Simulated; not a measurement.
**Spin–orbit splittings in ZrRh**

```xyz
2
Lattice="3.2950 0.0000 0.0000 0.0000 3.2950 0.0000 0.0000 0.0000 3.2950" Properties=species:S:1:pos:R:3 pbc="T T T"
Zr    1.6475    1.6475    1.6475
Rh    0.0000    0.0000    0.0000
```

Atom numbers follow the list: Zr1, Rh2.

The cell is COD entry 1523579, as deposited and not checked against the literature; nothing was relaxed.

Spin polarisation is left out, and whether a magnetic state lies lower isn't shown here.

Methods: DFT, PBE, all-electron LAPW, scalar-relativistic; DFT, PBE, all-electron LAPW, Dirac equation with spin-orbit coupling.

The runs use a Γ-centred 11×11×11 k mesh, Fermi–Dirac smearing of 0.05 eV, basis error target 1 meV/atom, no spin polarisation.

Levels between -4 and 2 eV, each run counted from its own valence-band top where it has a gap, else its Fermi level. Scalar levels are listed once for both spins; with the coupling every spinor state is counted. Levels near the edges of the range can cross them.

(1) At Γ (0.000, 0.000, 0.000) the scalar-relativistic levels are -2.29 (×3), 1.07 (×2). What are they with spin–orbit coupling?

(2) At X (0.000, 0.500, 0.000) the scalar-relativistic levels are -3.89, -3.51, -3.49, -2.38 (×2), -1.77, -1.19, 0.20, 0.80 (×2). What are they with spin–orbit coupling?

(3) At R (0.500, 0.500, 0.500) the scalar-relativistic levels are -3.21 (×3), -2.14 (×3), -0.92 (×2). What are they with spin–orbit coupling?

Answers

(1) -2.37 (×4), -2.15 (×2), 1.08 (×4).

(2) -3.90 (×2), -3.54 (×2), -3.50 (×2), -2.49 (×2), -2.31 (×2), -1.75 (×2), -1.19 (×2), 0.20 (×2), 0.74 (×2), 0.86 (×2).

(3) -3.26 (×4), -3.18 (×2), -2.25 (×2), -2.08 (×4), -0.92 (×4).

Time and hardware: of two timed runs behind this (inputs of 2 atoms), the shorter needed 31 s of wall time and the longer 4 min, on one thread of Arm Neoverse V1 (where recorded). Launch command of the longer: `dft run input.yaml --threads 1 --pin off --max-ram 2048MiB --backend cpu --events-out ev --progress --plain --runs-dir out`. Some hosts were shared, and the program was a development build.
